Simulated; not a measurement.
**Structure relaxation of AlCu₃**

The calculation used DFT PBE, scalar-relativistic, plane waves, PAW.

The start is a database structure of AlCu₃, space group Fm-3m (No. 225).

The final relaxation ran on this input, with the default PAW datasets:

```yaml
crystal:
  lattice:
    - [0.0, 2.9264682585, 2.9264682585]
    - [2.9264682585, 0.0, 2.9264682585]
    - [2.9264682585, 2.9264682585, 0.0]
  atoms:
    - { symbol: Al, position: [0.0, 0.0, 0.0] }
    - { symbol: Cu, position: [0.5, 0.5, 0.5] }
    - { symbol: Cu, position: [0.25, 0.25, 0.25] }
    - { symbol: Cu, position: [0.75, 0.75, 0.75] }
basis:
  ecutwfc: 420
kpoints:
  mp_grid: { grid: [14, 14, 14] }
hamiltonian:
  xc: pbe
scf:
  occupations: { method: gaussian, width: 0.1 }
output:
  forces: true
  stress: true
  eigenvalues: true
relax:
  adjacent_minimum: "off"
  f_tol: 0.01
  max_steps: 80
  cell: { stress_tol: 0.05 }
```

Launched as:

```bash
dft run input.yaml --threads 1 --pin off --max-ram 2560MiB --backend cpu --events-out ev --progress --plain --runs-dir out
```

The run took 41 s on 1 thread of Arm Neoverse V2, on a shared host, peak memory 0.43 GiB.

The program printed at the end:

```
SCF converged after 8 iterations
Free energy (F): -20413.702398 eV
Harris-Foulkes:  -20413.702398 eV  (|F-HF|=3.64e-12)
Internal energy: -20413.695973 eV  (E = F + TS)
E sigma→0 (E₀):  -20413.699186 eV
Entropy (-TS):   -0.006425 eV (-1.606 meV/atom)
Fermi energy:    14.709603 eV
--- Per-component energies (eV) ---
  E_band       = -1191.876696
  E_kinetic    = 923.372932
  E_local      = -14090.547399  (includes V_loc(G=0)·N_el)
  E_nonlocal   = 1177.099713
  E_hartree    = 6265.732855
  E_xc         = -309.451830
  E_vxc        = -377.094352  (∫ρ·V_xc dr)
  E_paw        = -5454.277465  (= ΣΔE_a)
  E_vpaw       = -1356.174123  (= ΣTr[D̂ρ^β])
  E_aug_tail   = 0.000855  (compensation charges beyond the density's cutoff)
  E_ewald      = -8925.625634
  E_smearing   = -0.006425  (= −TS)
  E_closure    = 0.000000  (closes the sum)
  Σ components = -20413.702398   (vs F -20413.702398, Δ=0.00e0)
--- Forces (eV/Å), atoms counted from 1 ---
  atom   1  Al     0.00000000     0.00000000     0.00000000
  atom   2  Cu     0.00000000     0.00000000     0.00000000
  atom   3  Cu     0.00000000     0.00000000     0.00000000
  atom   4  Cu     0.00000000     0.00000000     0.00000000
  max |Σ_I F_I| component: 1.39e-17 eV/Å
--- Stress (GPa, compression-positive) ---
       -0.000247       0.000000       0.000000
        0.000000      -0.000247       0.000000
        0.000000       0.000000      -0.000247
  P = ⅓ Tr σ = -0.0002 GPa (-0.002 kbar)
--- Relaxed structure (3 steps of the walk, 3 accepted, 1 SCFs on fresh bases) ---
  F+E_penalty+E_count = -20413.70239839 eV   max|allowed force component| = 6.592e-17 eV/Å   (the final SCF, on the basis selected at the relaxed cell)
  cell:  # Å, volume = 50.1804 Å³
    - [0.000000, 2.927530, 2.927530]
    - [2.927530, 0.000000, 2.927530]
    - [2.927530, 2.927530, 0.000000]
  atoms:
    - { symbol: Al, position: [0.000000, 0.000000, 0.000000] }
    - { symbol: Cu, position: [0.5, 0.5, 0.5] }
    - { symbol: Cu, position: [0.25, 0.25, 0.25] }
    - { symbol: Cu, position: [0.750000, 0.750000, 0.750000] }
```

Total energies depend on the potentials used, so only differences within one code and one set of settings carry meaning.

The result has space group Fm-3m (No. 225). Al is coordinated by 8 Cu at 2.54 Å and 6 Cu at 2.93 Å; around Cu on Wyckoff site b (1 atom of the primitive cell) lie 8 Cu at 2.54 Å and 6 Al at 2.93 Å; Cu on Wyckoff site c (2 atoms of the primitive cell) is coordinated by 4 Al at 2.54 Å, 4 Cu at 2.54 Å and 6 Cu at 2.93 Å.

Against the elements it lies at -0.17 eV/atom. Energies over the elements count from the elements' standard structures at the same level, with no empirical corrections.

The k mesh leaves about 4 meV/atom of noise in metals.

A structure relaxed within its symmetry needn't be a true minimum.